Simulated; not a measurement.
## SiO₂: the change of pressure and largest V_zz with volume scale

Periodic Kohn-Sham DFT of a crystal at fixed atoms, scaled to volume_scale times the given cell; pressure positive in compression, energy less spherical unpolarised free atoms, largest_vzz the field gradient of largest size among the nuclei. The results are calculated, by an electronic-structure code.

The cell before it is scaled or strained (space group I-42d, No. 122):
```
SiO2
1.0
     -2.3741     2.3741     3.7440
      2.3741    -2.3741     3.7440
      2.3741     2.3741    -3.7440
Si O
2 4
Direct
  0.00000 0.00000 0.00000
  0.75000 0.25000 0.50000
  0.99838 0.62500 0.87338
  0.37500 0.24838 0.37338
  0.75162 0.12500 0.12662
  0.87500 0.00162 0.62662
```

Settings of every row: method frozen-core PAW; functional PBE; relativity scalar; k mesh 7x7x7; filling fermi-dirac; smearing width 0.03 eV; wave cutoff 420 eV; paw set soft_2.

Atom start moment: 0 on all atoms.

| row | volume scale | V (Å³/atom) | pressure (GPa) | largest V_zz (1e21 V/m^2) |
| --- | --- | --- | --- | --- |
| 1 | 0.94 | 13.224 | 15.754 | 7.969 |
| 2 | 0.96 | 13.506 | 11.262 | 8.296 |
| 3 | 0.98 | 13.786 | ? | ? |
| 4 | 0.99 | 13.928 | 5.316 | 8.768 |
| 5 | 1 | 14.068 | 3.525 | 8.921 |
| 6 | 1.01 | 14.208 | 1.822 | 9.072 |
| 7 | 1.02 | 14.348 | 0.201 | 9.221 |
| 8 | 1.04 | 14.631 | -2.804 | 9.512 |
| 9 | 1.06 | 14.911 | -5.522 | 9.795 |

Question: what pressure and largest V_zz should row 3 give?

Worked fit of pressure. Take u = (V_r/V)^(2/3) − 1 with V_r = 14.138 Å³ an atom, which is twice the finite (Eulerian) strain; such expansions in the strain, on which the Birch-Murnaghan equation of state is built, carry the rest volume and the bulk modulus. The shown rows have u = 0.04556, 0.03096, 0.01003, 0.00331, -0.00329, -0.00978, -0.02259, -0.03487. Least squares give pressure = 2.6648 + 257.458 × u + 654.62 × u² GPa; a straight line predicts inner rows, each left out in turn, worse (root mean square 0.35 against 0.0088 GPa). The rows lie off it by 0.001, -0.001, 0.003, 0.001, -0.003, -0.008, 0.013, -0.005 (root mean square 0.0059 GPa). The pressure vanishes at u = -0.0106, or V = 14.37 Å³ an atom, and there the bulk modulus at fixed shape and fractions is B = −V dP/dV = (2/3)(1 + u) dP/du = 161 GPa. Letting shape and atoms relax would as a rule lower it, by much in layered, chain or molecular crystals. The withheld row has u = 0.01695, so the fit gives 2.6648 + 257.458 × (0.01695) + 654.62 × (0.01695)² = 7.217 GPa.

The calculation gave 7.199 GPa. The fit lies 0.018 GPa (0.085 % of the column's range) above it; its largest miss of a shown row is 0.013 GPa.

Worked fit of largest V_zz. Take t = volume scale − 1. The shown rows have t = -0.06, -0.04, -0.01, 0, 0.01, 0.02, 0.04, 0.06. Least squares give largest V_zz = 8.9211 + 15.211 × t − 10.84 × t² 1e21 V/m^2; a straight line predicts inner rows, each left out in turn, worse (root mean square 0.013 against 0.00042 1e21 V/m^2). The rows lie off it by 0.000, 0.001, 0.000, 0.000, 0.000, 0.000, 0.000, 0.000. The withheld row has t = -0.02, so the fit gives 8.9211 + 15.211 × (-0.02) − 10.84 × (-0.02)² = 8.613 1e21 V/m^2.

The calculation gave 8.613 1e21 V/m^2. The fit meets it to the printed digit.

Timing: 9 timed runs behind this (inputs of 6 atoms) took 3.5 to 39 s of wall time each (median 4.5 s), on 2 threads of Arm Neoverse V1 or Intel Xeon Platinum 8223CL (Skylake/Cascade Lake). Launch command: `dft run input.yaml --threads 2 --pin off --max-ram 6144MiB --backend cpu --events-out ev --progress --plain --runs-dir out`. The hosts were shared, and the program was a development build.
